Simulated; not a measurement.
Cr2C:

```
CELL_PARAMETERS angstrom
2.81554 0.00000 0.00000
-1.40777 2.43833 0.00000
0.00000 0.00000 4.23092
ATOMIC_POSITIONS crystal
Cr 0.33333 0.66667 0.75329
Cr 0.66667 0.33333 0.24671
C 0.00000 0.00000 0.50000
```

The cell comes from a database or a generator and needn't be the stable form of this composition.

A run of the program on this cell left the log below. Logs are shortened: lines on timing, memory, paths and dates and some standing lists are left out, and cuts for length are marked.

```text
Warning: RAYON_NUM_THREADS=2 ignored (pool sized by the plan → 2); use --threads N
Engine: dft, x86_64-unknown-linux-gnu
Pseudopotentials: kind: paw
Pseudopotential: Cr, paw, valence charge 14, recommended cutoff 420 eV (normal), Cr.paw
Pseudopotential: C, paw, valence charge 4, recommended cutoff 420 eV (normal), C.paw
Functional definition: PBEsol
  exchange = pbesol_x
  correlation = pbesol_c
Crystal: 3 atoms, lattice volume = 29.046 Å³
Basis set: ecut = 420 eV, 579 PW (Γ), exchange–correlation on 40×40×60 points (8 copies of the dense FFT grid, shifted against one another)
Bands: 23, of which v1, the nominal top of the filled ones, is band 16 counted from 1 (15 counted from 0)
Symmetry: 12 space group operations
Space group: P-3m1 (ITA 164), of the structure as read, at distance tolerance 3.1e-5 Å
Magnetic group: BNS 164.85 (UNI 1315), of the structure as read, at distance tolerance 3.1e-5 Å
k-points: 84 of 726
Non-local potential: Cr, projectors of the file, l = 0: 3, l = 1: 2, l = 2: 3, l = 3: 1
Non-local potential: C, projectors of the file, l = 0: 2, l = 1: 2, l = 2: 1
PAW form: soft (Blöchl's): semilocal exchange-correlation on the pseudo side does not see the compensation charge
PAW frozen core: Cr, regenerated for the run's functional, and the local potential with it (the file was generated under x = pbe(κ = 0.804, μ = 0.2195149727645171), c = pbe(β = 0.06672455060314922))
PAW frozen core: C, regenerated for the run's functional, and the local potential with it (the file was generated under x = pbe(κ = 0.804, μ = 0.2195149727645171), c = pbe(β = 0.06672455060314922))
PAW one-centre angular grid: Cr, 590 points (default); XC on 64 Gauss nodes
PAW one-centre angular grid: C, 110 points (default); XC on 64 Gauss nodes
Initial density: superposition of atomic densities (chi_scale 0.1, normalization cell, long waves kept (reshape's long-wave potential 0.02 eV rms))
Starting moments: Σ|m| = 6 μB on 2 of 3 sites
Initial wavefunctions: pseudopotential atomic-orbital guess
Functional: x = pbesol(κ = 0.804, μ = 0.12345679012345678), c = pbesol(β = 0.046)
SCF iter   1: F=—  HF=-6948.293011 eV  |F-HF|=—  |Δ(HF+E_count)|=         —  Δρ=1.83e-1 (↑1.83e-1 ↓8.79e-2)  dr2=1.71e1  dr2_m=1.90e0  M=3.259 μB ∫|m|=3.549 μB  β_m=0.30  ethr=3.10e-3  ⟨swp⟩=3.7  Hψ=13623  notcnv=0
Mixer restart at iter 1: flushing history
[... 138 lines left out ...]
  E_kinetic    = 780.937258
  E_local      = -2536.284767  (includes V_loc(G=0)·N_el)
  E_nonlocal   = 186.822457
  E_hartree    = 1096.969316
  E_xc         = -328.456681
  E_vxc        = -419.199168  (∫ρ·V_xc dr)
  E_paw        = -2428.796104  (= ΣΔE_a)
  E_vpaw       = -483.131835  (= ΣTr[D̂ρ^β])
  E_aug_tail   = 0.000666  (compensation charges beyond the density's cutoff)
  E_ewald      = -3716.946584
  E_core_change = 0.341100  (= ΣΔE_core)
  E_smearing   = -0.015644  (= −TS)
  E_closure    = -0.000000  (closes the sum)
  Σ components = -6945.428984   (vs F -6945.428984, Δ=0.00e0)
--- Forces (eV/Å), atoms counted from 1 ---
  atom   1  Cr     0.00000000     0.00000000     0.00001138
  atom   2  Cr     0.00000000    -0.00000000    -0.00001138
  atom   3  C      0.00000000     0.00000000     0.00000000
  max |Σ_I F_I| component: 1.48e-16 eV/Å
--- Stress (GPa, compression-positive) ---
        4.999370      -0.000000      -0.000000
       -0.000000       4.999370       0.000000
       -0.000000       0.000000       4.999660
  P = ⅓ Tr σ = 4.9995 GPa (49.995 kbar)
--- Band table (eV; the first three rows and the last of 168) ---
  k-point 0 ↑: bands = ["-53.0628", "-52.9313", "-24.8277", "-24.3758", "-24.3758", "-24.2760", "-24.2760", "-24.1673", "4.8963", "11.8553", "14.7092", "14.7092", "16.2970", "17.8327", "17.8327", "17.8913", "17.9773", "17.9773", "19.1582", "19.1582", "21.3162", "25.0834", "25.0834"]
  k-point 1 ↑: bands = ["-53.0541", "-52.9402", "-24.7850", "-24.3692", "-24.3692", "-24.2825", "-24.2825", "-24.2131", "5.0051", "11.6233", "14.6282", "14.6282", "16.3194", "17.6726", "17.6726", "17.7437", "18.1685", "18.1685", "19.3663", "19.3663", "21.8191", "24.8608", "24.8608"]
  k-point 2 ↑: bands = ["-53.0302", "-52.9643", "-24.6674", "-24.3516", "-24.3516", "-24.3367", "-24.3002", "-24.3002", "5.2421", "11.1425", "14.4876", "14.4876", "16.4808", "17.3542", "17.3542", "17.4211", "18.7453", "18.7453", "19.5850", "19.5850", "22.7830", "24.4022", "24.4022"]
  k-point 83 ↓: bands = ["-52.9439", "-52.9435", "-24.7183", "-24.7172", "-24.5652", "-24.5558", "-24.2815", "-24.2814", "7.4379", "12.3116", "12.8803", "13.8171", "16.7107", "16.7757", "16.9607", "18.3648", "19.2307", "19.4624", "20.8245", "21.1395", "22.5774", "22.8757", "25.4894"]
--- Relaxed structure (6 steps of the walk, 6 accepted, 2 SCFs on fresh bases) ---
  F+E_penalty+E_count = -6945.42898397 eV   max|allowed force component| = 1.138e-5 eV/Å   (the final SCF, on the basis selected at the relaxed cell)
  cell:  # Å, volume = 28.0622 Å³
    - [2.780083423309483, 9.398969732080843e-34, -7.820204265711733e-18]
    - [-1.3900417116547414, 2.40762286922602, 3.910102132855866e-18]
    - [-1.1751448028938363e-17, 3.622087796063473e-33, 4.192524213345223]
  atoms:
    - { symbol: Cr, position: [0.3333333333333333, 0.6666666666666666, 0.7544383482347043] }
    - { symbol: Cr, position: [0.6666666666666666, 0.3333333333333333, 0.24556165176529585] }
    - { symbol: C, position: [-7.703719777548943e-34, 1.5846858727037978e-34, 0.5] }
```

Task: What input gives this log?

Result: Relaxation of cell and atoms with PBEsol, collinear spin, ferromagnetic start. The files as run (others can give the same):

input.yaml
```yaml
crystal:
  lattice:
    - [2.815536182, 0.0, 0.0]
    - [-1.407768091, 2.4383258589, 0.0]
    - [0.0, 0.0, 4.23091597]
  atoms:
    - { symbol: Cr, position: [0.3333333333, 0.6666666667, 0.7532927], spin: 3.0 }
    - { symbol: Cr, position: [0.6666666667, 0.3333333333, 0.2467073], spin: 3.0 }
    - { symbol: C, position: [0.0, 0.0, 0.5] }
hamiltonian:
  xc: pbesol
  pseudopotentials: { kind: paw }
magnetization:
  spin_polarized: true
kpoints:
  mp_grid: { grid: [11, 11, 6] }
scf:
  occupations: { method: fermi_dirac, width: 0.05 }
output:
  forces: true
  stress: true
  eigenvalues: true
relax:
  f_tol: 0.01
  max_steps: 40
  cell: { stress_tol: 0.05, p_target: 5.0 }
```

Potentials or basis: built-in PAW.
Launch:
```sh
$ dft run input.yaml --threads 2 --pin off --max-ram 5632MiB --backend cpu --events-out ev --progress --plain --runs-dir out
```

Caveat: the starting moments collapsed, and a magnetic state may lie lower; the plane-wave basis is chosen anew once the cell has moved, so the energies of steps on either side of that aren't comparable; the pressure holds a Pulay correction of +0.3 GPa for the finite cutoff; the PAW data sets come from PBE, with cores solved anew for the run's functional, which leaves a small shift of forces and pressure; the starting moments weren't kept.

The PBEsol cell relaxation behind this (3 atoms in its input) needed 17 s of wall time on 2 threads of Intel Xeon 6975P-C (Granite Rapids), with a peak memory of 0.45 GiB. The host was shared, so the time is rough. The program was a development build.
